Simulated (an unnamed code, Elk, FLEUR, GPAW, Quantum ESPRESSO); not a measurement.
# Equation of state of Sn under PBEsol

The structure is cubic, space group Im-3m (No. 229). Conventional cell: a = 3.789 Å, b = 3.789 Å, c = 3.789 Å, α = 90.00°, β = 90.00°, γ = 90.00°. Sn (site symmetry m-3m) has 8 Sn at 3.28 Å as nearest neighbours.

This isn't the form of Sn at room conditions, which is tetragonal (white tin).

The cell was scaled at fixed shape and fractions and run with GPAW, PAW data sets generated for this functional, cutoff 600 eV; PBEsol, k mesh 10 × 10 × 10 on the cell of 1 atom, fermi-dirac occupations of 0.05 eV, no spin polarisation, no spin-orbit coupling. Energies are those that the program minimises, any entropy of the smearing included. For a metal such a mesh isn't converged to the digits shown.

```tsv
V (Å³/atom)	energy over the lowest row (meV/atom)
25.5727	0.12
26.1168	0.00
26.6609	3.50
27.2050	?
27.7491	19.63
28.2932	31.56
28.8373	45.69
```

Q: Fit the third-order Birch-Murnaghan form, give V0, B0 and B′, and predict the energy left open.

A: With y = (V0/V)^(2/3), E = E0 + (9 V0 B0/16) [(y - 1)³ B′ + (y - 1)² (6 - 4y)]. Least squares through the rows shown give V0 = 25.8577 Å³/atom, E0 = -0.42 meV, B0 = 53.37 GPa (1 eV/Å³ = 160.218 GPa) and B′ = 4.93, with a largest miss of 0.01 meV. At V = 27.2050 the form with these constants gives 10.16 meV; the run gave 10.17 meV an atom. Other set-ups at this level, from all their volumes (Å³/atom, GPa): Elk, all-electron APW+lo, large basis: V0 25.978, B0 52.42; FLEUR, all-electron, FLAPW: V0 25.995, B0 52.79; the unnamed code, all-electron LAPW, scalar-relativistic: V0 25.976, B0 52.88; Quantum ESPRESSO, GBRV 1.5 PBEsol: V0 25.961, B0 52.46.

Wall times, where recorded: PBEsol equation of state in the unnamed code, 15 s on one thread. Each time covers all that its run computed. The hosts were shared, and the unnamed code was a development build. Quantum ESPRESSO was version 7.5.
